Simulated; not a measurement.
# A run on In2Se3 that went wrong

Someone meant to compute In2Se3 with r2SCAN, plane waves and PAW and wrote this input.

```yaml
crystal:
  lattice:
    - [3.9754087609, 0.0, 0.0]
    - [1.986098734, 3.4440312671, 0.0]
    - [0.0164400351, 0.028333768, 9.864078364]
  atoms:
    - { symbol: In, position: [0.33315194, 0.33416877, 0.8103707] }
    - { symbol: In, position: [0.66684806, 0.66583123, 0.1896293] }
    - { symbol: Se, position: [0.0, 0.0, 0.0] }
    - { symbol: Se, position: [0.3334388, 0.33118431, 0.32365472] }
    - { symbol: Se, position: [0.6665612, 0.66881569, 0.67634528] }
basis:
  ecutwfc: 110
kpoints:
  mp_grid: { grid: [10, 10, 4] }
hamiltonian:
  xc: r2scan
scf:
  occupations: { method: gaussian, width: 0.02 }
  max_iter: 77
output:
  forces: true
  stress: true
  eigenvalues: true
```

Command:

```bash
dft run input.yaml --threads 1 --pin off --max-ram 2560MiB --backend cpu --events-out ev --progress --plain --runs-dir out
```

Output, shortened (HF is the Harris–Foulkes energy, dr2 the density residual in eV):

```text
Pseudopotential: In, paw, valence charge 13, recommended cutoff 500 eV (meta_gga)
Pseudopotential: Se, paw, valence charge 16, recommended cutoff 500 eV (meta_gga)
Crystal: 5 atoms, lattice volume = 135.053 Å³
Basis set: ecut = 110 eV, 347 PW (Γ), exchange–correlation on 60×60×144 points (64 copies of the dense FFT grid, shifted against one another)
Bands: 45, of which v1, the nominal top of the filled ones, is band 37 counted from 1 (36 counted from 0)
Symmetry: 2 space group operations
Space group: P-1 (ITA 2), of the structure as read, at distance tolerance 5.1e-5 Å
k-points: 204 of 400
PAW frozen core: In, regenerated for the run's functional (the file was generated under x = pbe(κ = 0.804, μ = 0.2195), c = pbe(β = 0.0667))
PAW frozen core: Se, regenerated for the run's functional (the file was generated under x = pbe(κ = 0.804, μ = 0.2195), c = pbe(β = 0.0667))
Initial density: superposition of atomic densities, corrected by the library's trained network
SCF iter   1: HF=-27224.787138 eV  Δρ=5.49e-1  dr2=3.07e2  dr2_τ=3.80e0
SCF iter   2: HF=-27070.931472 eV  Δρ=1.76e-1  dr2=8.86e1  dr2_τ=2.32e0
SCF iter   3: HF=-27046.981096 eV  Δρ=1.01e-1  dr2=4.30e1  dr2_τ=1.16e0
SCF iter   4: HF=-27039.878057 eV  Δρ=3.49e-2  dr2=8.52e0  dr2_τ=3.03e-2
   ...
SCF iter   9: HF=-27039.565121 eV  Δρ=7.20e-5  dr2=7.78e-6  dr2_τ=2.30e-7
SCF iter  10: HF=-27039.565121 eV  Δρ=2.21e-5  dr2=2.08e-6  dr2_τ=2.94e-8
SCF iter  11: F=-27039.565121 eV  HF=-27039.565121 eV  Δρ=3.61e-6  dr2=3.47e-8  dr2_τ=1.58e-9
SCF 1 converged in 11 iterations: F = -27039.565121 eV  dr2 = 3.47e-8
SCF converged after 11 iterations
Free energy (F): -27039.565121 eV
E sigma→0 (E₀):  -27039.564573 eV
Entropy (-TS):   -0.001097 eV (-0.219 meV/atom)
Fermi energy:    6.264641 eV
--- Forces (eV/Å), atoms counted from 1 ---
  atom   1  In     0.04785790     0.07039617   -11.71164161
  atom   2  In    -0.04785790    -0.07039617    11.71164161
  atom   3  Se     0.00000000     0.00000000     0.00000000
  atom   4  Se     0.04981848     0.03027738    -9.78561202
  atom   5  Se    -0.04981848    -0.03027738     9.78561202
--- Stress (GPa, compression-positive) ---
      -43.399037       0.086024       1.934259
        0.086024     -41.751561       3.234609
        1.934260       3.234609     -17.982767
  P = ⅓ Tr σ = -34.3778 GPa (-343.778 kbar)
```

Task: The run finished without an error. What is wrong all the same?

Result: The fault is a cutoff far under the potentials' need. The plane waves can't represent the pseudo-wavefunctions. The cure is the recommended cutoff.

The change to the input (which also takes the iteration limit of the reference run):

```diff
 basis:
-  ecutwfc: 110
+  ecutwfc: 500
 scf:
-  max_iter: 77
```

Result of the mended run: a largest force of 0.020 eV/Å, a gap on the mesh of 0.54 eV. The faulty run's energy lay 124 eV per atom higher.

Time of the mended run: 110 s on 1 thread of Oxide Virtual Turin-like Processor (Zen 5), on a shared host, peak memory 1.4 GiB.